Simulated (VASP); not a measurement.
**LaS: relaxation of cell and atoms with SCAN+D3**

Crystal: LaS.

```
CELL_PARAMETERS angstrom
0.00000 2.92700 2.92700
2.92700 0.00000 2.92700
2.92700 2.92700 0.00000
ATOMIC_POSITIONS crystal
La 0.00000 0.00000 0.00000
S 0.50000 0.50000 0.50000
```

```json
{
  "Program": "VASP 6.6.1",
  "Task": "relaxation of cell and atoms",
  "Functional": "SCAN",
  "Dispersion": "D3",
  "Potentials or basis": "VASP PAW PBE potentials, release 64 (La, S)",
  "Cutoff": "600 eV",
  "k mesh": "8 × 8 × 8",
  "Occupations": "fermi-dirac, width 0.05 eV",
  "Spin": "collinear spin, random start",
  "Starting moments": "[0.4, 0.0] μB",
  "Optimiser": "FIRE",
  "Further INCAR settings": "PREC = High; ALGO = Normal; EDIFF = 1.00e-07"
}
```

```yaml
Relaxed_volume: 25.21 Å³/atom
Relaxed_cell: a = 4.147 Å, b = 4.147 Å, c = 4.147 Å, α = 60.00°, β = 60.00°, γ = 60.00°
Space_group_after_relaxing_to_0.05_Å: Fm-3m (No. 225)
Energy_gained_by_relaxing: 0.2 meV/atom
Ionic_steps: 4
Pressure_after_relaxing: 0.0 GPa
Band_gap_on_the_k_mesh: none (metal or under the smearing width)
Net_moment: 0.00 μB per cell
Valence_electrons_inside_the_program's_atomic_spheres: La 8.54; S 3.79
Dispersion_energy_per_atom: -0.083 eV
```

The path:
```csv
step,energy change (eV),largest force (eV/Å),pressure (GPa),volume (Å³)
1,0.0000,0.0000,0.47,50.15
2,-0.0001,0.0000,0.37,50.21
3,-0.0003,0.0000,0.20,50.31
4,-0.0004,0.0000,-0.01,50.43
```

Final structure:
```yaml
crystal:
  lattice:
    - [0.00000, 2.93237, 2.93237]
    - [2.93237, 0.00000, 2.93237]
    - [2.93237, 2.93237, 0.00000]
  atoms:
    - { symbol: La, position: [0.00000, 0.00000, 0.00000] }
    - { symbol: S, position: [0.50000, 0.50000, 0.50000] }
```

Levels at points of the mesh, in eV from the Fermi level:
Spin up:
| k point | band 5 | band 6 | band 7 | band 8 | band 9 | band 10 | band 11 | band 12 |
| --- | --- | --- | --- | --- | --- | --- | --- | --- |
| (0.00, 0.00, 0.00) | -14.82 | -3.71 | -3.71 | -3.71 | 0.18 | 0.18 | 0.18 | 1.23 |
| (0.50, 0.00, 0.00) | -13.27 | -6.17 | -5.19 | -5.19 | 1.33 | 1.77 | 1.77 | 2.18 |
| (0.50, 0.50, 0.00) | -14.72 | -4.16 | -3.77 | -3.77 | -1.94 | 1.99 | 2.02 | 2.14 |
Spin down:
| k point | band 5 | band 6 | band 7 | band 8 | band 9 | band 10 | band 11 | band 12 |
| --- | --- | --- | --- | --- | --- | --- | --- | --- |
| (0.00, 0.00, 0.00) | -14.82 | -3.71 | -3.71 | -3.71 | 0.18 | 0.18 | 0.18 | 1.23 |
| (0.50, 0.00, 0.00) | -13.27 | -6.17 | -5.19 | -5.19 | 1.33 | 1.77 | 1.77 | 2.18 |
| (0.50, 0.50, 0.00) | -14.72 | -4.16 | -3.77 | -3.77 | -1.94 | 1.99 | 2.02 | 2.14 |

Wall time 18 min on 1 thread of Intel(R) Xeon(R) Platinum 8559C (Emerald Rapids) (shared host), peak memory 0.2 GiB.

Caveat: the PAW data sets were made with another functional, which shifts forces and pressure a little; pairwise dispersion overbinds metals, which lowers pressure and volume. Zero-point motion and thermal expansion aren't in these numbers.
